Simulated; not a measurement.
YSb under changes of volume

One of the cells (29.647 Å³/atom); the others are scaled copies at fixed shape and fractional positions:

```
Sb Y
1.0
     0.00000    3.09500    3.09500
     3.09500    0.00000    3.09500
     3.09500    3.09500    0.00000
Sb Y
1 1
Cartesian
  0.0000 0.0000 0.0000
  3.0950 3.0950 3.0950
```

```yaml
Program: an electronic-structure code
Functional: LDA
Potentials_or_basis: built-in PAW
Cutoff: "420 eV (not typed: the program's choice for these potentials)"
k_mesh: 8 × 8 × 8
Occupations: fermi-dirac, width 0.05 eV
Spin: no spin polarisation
```

```csv
volume (Å³/atom),energy over the lowest point (meV/atom),pressure (GPa)
27.868,0.00,-0.1
28.461,2.89,-1.5
29.054,10.72,-2.7
29.647,23.01,-3.9
30.240,39.30,-4.9
30.833,59.18,-5.8
31.426,?,?
```

What does the run at 31.426 Å³/atom give?

Energy over the lowest point 82.29 meV/atom; pressure -6.6 GPa.

Worked out: A Birch-Murnaghan fit of order 3 (a polynomial in V^(-2/3)) to the other rows has its minimum at 27.84 Å³/atom, just outside them, with B0 = V·E''(V) = 70 GPa and B' = 4.0. It gives 82.30 meV/atom at 31.426 Å³/atom, against the run's 82.29, and -dE/dV = -6.7 GPa, against -6.6.

Energies are extrapolated to zero smearing.

Caveats: the PAW data sets come from PBE, with cores solved anew for the run's functional, which leaves a small shift of forces and pressure.

Run times: 7 timed runs behind this (LDA single point; inputs of 2 atoms) took 0.62 to 1 s of wall time each (median 0.71 s), on 2 threads of Intel Xeon 6975P-C (Granite Rapids). Launch command: `dft run input.yaml --threads 2 --pin off --max-ram 5632MiB --backend cpu --events-out ev --progress --plain --runs-dir out`. The hosts were shared, so the times are rough. The program was a development build.
